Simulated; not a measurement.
Crystal: TiW.

```xyz
2
Lattice="1.5937 -2.2546 0.0000 1.5937 2.2546 0.0000 0.0000 0.0000 4.4681" Properties=species:S:1:pos:R:3 pbc="T T T"
W     1.5937    0.0000    2.2341
Ti    0.0000    0.0000    0.0000
```

The cell comes from a database or a generator and needn't be the stable form of this composition.

Base run:

| Item | Value |
| --- | --- |
| Program | unnamed code |
| Functional | PBEsol |
| Potentials or basis | JTH PAW |
| Cutoff | 1290 eV (not typed: the program's choice for these potentials) |
| k mesh | 10 × 10 × 6 |
| Occupations | fermi-dirac, width 0.05 eV |
| Spin | no spin polarisation |

Its results: band gap on the k mesh none (metal or under the smearing width); pressure -4.8 GPa.

**Question.** The run is repeated on the same cell with these changes: potentials or basis from JTH PAW to built-in PAW; cutoff from 1290 eV (not typed: the program's choice for these potentials) to 420 eV (not typed: the program's choice for these potentials). What comes out?

**Answer.** Band gap on the k mesh none (metal or under the smearing width); pressure -5.2 GPa.

Caveats: spin-orbit coupling is left out, which moves the levels of the heavy elements; the PAW data sets come from PBE, with cores solved anew for the run's functional, which leaves a small shift of forces and pressure (some runs).

Of two timed runs behind this (PBEsol band structure; inputs of 2 atoms), the shorter needed 10 s of wall time and the longer 31 s, on 2 threads of Intel Xeon at 2.5 GHz (Skylake/Cascade Lake). Launch command: `dft run input.yaml --threads 2 --pin off --max-ram 5632MiB --backend cpu --events-out ev --progress --plain --runs-dir out`. The hosts were shared with other jobs. The program was a development build.
